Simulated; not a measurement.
## Calculated gradients around a point defect for ZnO with an O vacancy

Defect: an O vacancy, neutral cell, 47 atoms; a supercell of ZnO (wurtzite type, P6_3mc) built from an entry of the Crystallography Open Database (COD), with the ions relaxed around the defect (PBE).

```yaml
crystal:
  lattice:
    - [6.49862, 0.00000, 0.00000]
    - [-4.87396, 8.44195, 0.00000]
    - [0.00000, 0.00000, 10.41142]
  atoms:
    - { symbol: Zn, position: [0.17934, 0.21236, 0.24219] }
    - { symbol: Zn, position: [0.16756, 0.22097, 0.75412] }
    - { symbol: Zn, position: [0.16156, 0.55211, 0.24887] }
    - { symbol: Zn, position: [0.16611, 0.55512, 0.74779] }
    - { symbol: Zn, position: [0.18750, 0.91492, 0.24098] }
    - { symbol: Zn, position: [0.16885, 0.89120, 0.75433] }
    - { symbol: Zn, position: [0.63423, 0.20943, 0.24185] }
    - { symbol: Zn, position: [0.66354, 0.22035, 0.75389] }
    - { symbol: Zn, position: [0.67180, 0.55898, 0.24929] }
    - { symbol: Zn, position: [0.66736, 0.55601, 0.74763] }
    - { symbol: Zn, position: [0.66546, 0.88864, 0.25000] }
    - { symbol: Zn, position: [0.66675, 0.88940, 0.74686] }
    - { symbol: Zn, position: [0.33360, 0.11096, 0.02790] }
    - { symbol: Zn, position: [0.33314, 0.11118, 0.50071] }
    - { symbol: Zn, position: [0.33452, 0.44440, 0.99990] }
    - { symbol: Zn, position: [0.33257, 0.44270, 0.49759] }
    - { symbol: Zn, position: [0.33305, 0.77747, 0.00014] }
    - { symbol: Zn, position: [0.33060, 0.77849, 0.49704] }
    - { symbol: Zn, position: [0.83261, 0.11001, 0.00050] }
    - { symbol: Zn, position: [0.83524, 0.11363, 0.49655] }
    - { symbol: Zn, position: [0.83158, 0.44344, 0.99947] }
    - { symbol: Zn, position: [0.83044, 0.44124, 0.49783] }
    - { symbol: Zn, position: [0.83459, 0.77916, 0.99954] }
    - { symbol: Zn, position: [0.83830, 0.77990, 0.49756] }
    - { symbol: O, position: [0.33322, 0.11123, 0.68969] }
    - { symbol: O, position: [0.33393, 0.44120, 0.19116] }
    - { symbol: O, position: [0.33214, 0.44240, 0.68953] }
    - { symbol: O, position: [0.32921, 0.77923, 0.19148] }
    - { symbol: O, position: [0.33117, 0.77836, 0.68908] }
    - { symbol: O, position: [0.83473, 0.11303, 0.19168] }
    - { symbol: O, position: [0.83543, 0.11353, 0.68912] }
    - { symbol: O, position: [0.82488, 0.43747, 0.19050] }
    - { symbol: O, position: [0.83101, 0.44164, 0.68955] }
    - { symbol: O, position: [0.84320, 0.78346, 0.19087] }
    - { symbol: O, position: [0.83718, 0.77928, 0.68932] }
    - { symbol: O, position: [0.16832, 0.22101, 0.43354] }
    - { symbol: O, position: [0.17076, 0.21861, 0.94587] }
    - { symbol: O, position: [0.16551, 0.55475, 0.43976] }
    - { symbol: O, position: [0.16565, 0.55457, 0.93981] }
    - { symbol: O, position: [0.16958, 0.89230, 0.43252] }
    - { symbol: O, position: [0.17244, 0.89559, 0.94536] }
    - { symbol: O, position: [0.66238, 0.22018, 0.43329] }
    - { symbol: O, position: [0.65714, 0.21806, 0.94532] }
    - { symbol: O, position: [0.66793, 0.55641, 0.44012] }
    - { symbol: O, position: [0.66817, 0.55691, 0.93929] }
    - { symbol: O, position: [0.66663, 0.88917, 0.44079] }
    - { symbol: O, position: [0.66576, 0.88844, 0.93848] }
```

Atoms are numbered from 1 in the order listed; like atoms form one site, named after its first atom.

The vacancy sits at fractional position (0.3333, 0.1111, 0.1895).

Method: Kohn–Sham DFT, PBE, plane waves and PAW, scalar-relativistic, collinear spin, 420 eV cutoff, Γ-centred 3×2×2 k-points, Fermi–Dirac smearing 0.01 eV. Start moments as typed (μB): 0.5 0 0 0 0.5 0 0.5 0 0 0 0 0 0.5 0 0 0 0 0 0 0 0 0 0 0 0 0 0 0 0 0 0 0 0 0 0 0 0 0 0 0 0 0 0 0 0 0 0 by atom.

V_zz is the principal component of the electric field gradient with the largest magnitude, η = (V_xx − V_yy)/V_zz and C_Q = eQV_zz/h.

Moments used: Q(67Zn) = 122.0 mb; Q(17O) = -25.58 mb.

The last gradient column comes from a run on the pure host: its own cell of 4 atoms at the same lattice, PBE, 12×12×7 k-points, ions relaxed with PBE. Small differences can come from the two k-meshes. Its pressure is 5 GPa.

(1) What gradients do the nuclei at and around the defect feel?

Answers

(1) The start moments die out, and the cell ends without spin.

```json
{"site": "Zn13", "atoms alike": "1", "distance (Å)": "1.68", "to the next image (Å)": "6.71", "V_zz (10²¹ V/m²)": "1.59", "η": "0.03", "C_Q (MHz)": "4.69", "V_zz (η) in the pure host": "0.52 (0.00)"}
{"site": "Zn5", "atoms alike": "1", "distance (Å)": "1.74", "to the next image (Å)": "6.72", "V_zz (10²¹ V/m²)": "1.90", "η": "0.16", "C_Q (MHz)": "5.62", "V_zz (η) in the pure host": "0.52 (0.00)"}
{"site": "Zn7", "atoms alike": "1", "distance (Å)": "1.78", "to the next image (Å)": "5.12", "V_zz (10²¹ V/m²)": "2.66", "η": "0.23", "C_Q (MHz)": "7.84", "V_zz (η) in the pure host": "0.52 (0.00)"}
{"site": "Zn1", "atoms alike": "1", "distance (Å)": "1.81", "to the next image (Å)": "5.11", "V_zz (10²¹ V/m²)": "3.22", "η": "0.13", "C_Q (MHz)": "9.51", "V_zz (η) in the pure host": "0.52 (0.00)"}
{"site": "O37", "atoms alike": "1", "distance (Å)": "3.12", "to the next image (Å)": "5.61", "V_zz (10²¹ V/m²)": "1.60", "η": "0.93", "C_Q (MHz)": "-0.989", "V_zz (η) in the pure host": "-0.27 (0.00)"}
{"site": "O41", "atoms alike": "1", "distance (Å)": "3.13", "to the next image (Å)": "7.21", "V_zz (10²¹ V/m²)": "1.58", "η": "0.82", "C_Q (MHz)": "-0.977", "V_zz (η) in the pure host": "-0.27 (0.00)"}
{"site": "O43", "atoms alike": "1", "distance (Å)": "3.13", "to the next image (Å)": "5.61", "V_zz (10²¹ V/m²)": "1.58", "η": "0.92", "C_Q (MHz)": "-0.979", "V_zz (η) in the pure host": "-0.27 (0.00)"}
{"site": "O40", "atoms alike": "1", "distance (Å)": "3.13", "to the next image (Å)": "7.21", "V_zz (10²¹ V/m²)": "1.50", "η": "0.58", "C_Q (MHz)": "-0.930", "V_zz (η) in the pure host": "-0.27 (0.00)"}
{"site": "O42", "atoms alike": "1", "distance (Å)": "3.14", "to the next image (Å)": "5.59", "V_zz (10²¹ V/m²)": "1.49", "η": "0.56", "C_Q (MHz)": "-0.921", "V_zz (η) in the pure host": "-0.27 (0.00)"}
{"site": "O31", "atoms alike": "1", "distance (Å)": "6.13", "to the next image (Å)": "6.13", "V_zz (10²¹ V/m²)": "-0.23", "η": "0.99", "C_Q (MHz)": "0.141", "V_zz (η) in the pure host": "-0.27 (0.00)"}
{"site": "Zn4", "atoms alike": "1", "distance (Å)": "6.76", "to the next image (Å)": "6.77", "V_zz (10²¹ V/m²)": "1.02", "η": "0.21", "C_Q (MHz)": "3.01", "V_zz (η) in the pure host": "0.52 (0.00)"}
```

The nearest sites are listed, then the nearest (where missing) and the farthest of each element: 11 of 47 sites, with |V_zz| up to 2.57 on the others.

Against the pure host, among the host's own atoms, the gradient tensor moves most on Zn1 at 1.81 Å, by 3.43 along its most changed direction (V_zz from 0.52 to 3.22, now along another axis); on Zn4, the farthest listed (6.76 Å), it moves by 0.50. On Zn5, Zn7, Zn1 and O31 the largest value lies along another axis than in the host, so the two V_zz can't be compared directly.

The defect repeats with the cell of 47 atoms, so it feels its images. O31 and Zn4 lie about as near to a second image as to the first, so V_zz and η there (zeros too) aren't those beside a lone defect. The shape of the repeated cell lowers the symmetry of the defect's site from 3m to 1, so η and the spread among like neighbours partly reflect the cell.  Where η is near 1 the sign of V_zz means little.

Of two timed runs behind this (inputs of 4 to 47 atoms), the shorter took 39 s of wall time and the longer 4 min, on 1 to 4 threads of Arm Neoverse N1 or Intel Xeon 6975P-C (Granite Rapids). Launch command of the longer: `dft run input.yaml --threads 4 --pin off --max-ram 10240MiB --backend cpu --events-out ev --progress --plain --runs-dir out`. The machines were shared, and the program was a development build.
